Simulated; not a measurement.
The system is Fe2As.

```xyz
6
Lattice="3.6270 0.0000 0.0000 0.0000 3.6270 0.0000 0.0000 0.0000 5.9730" Properties=species:S:1:pos:R:3 pbc="T T T"
As    1.8135    0.0000    1.5828
As    0.0000    1.8135    4.3902
Fe    1.8135    0.0000    4.0019
Fe    0.0000    1.8135    1.9711
Fe    1.8135    1.8135    0.0000
Fe    0.0000    0.0000    0.0000
```

Program: an electronic-structure code. Alike in all runs: task single point; level PBE; potentials or basis built-in PAW; cell as given; cutoff (eV) 420; smearing fermi-dirac 0.05 eV. Hardware: 2 threads of Arm Neoverse V2, on a shared host.

Problem. Order these runs on this cell by their wall time, lowest first.
A. spin non-collinear, random start; k mesh 5 × 5 × 4
B. spin collinear, random start; k mesh 7 × 7 × 5
C. spin collinear, ferromagnetic start; k mesh 7 × 7 × 5
D. spin off; k mesh 7 × 7 × 5

Solution. D (3.9 s), C (25 s), B (65 s), A (200 s).

Caveats: the starting moments weren't kept (some runs).
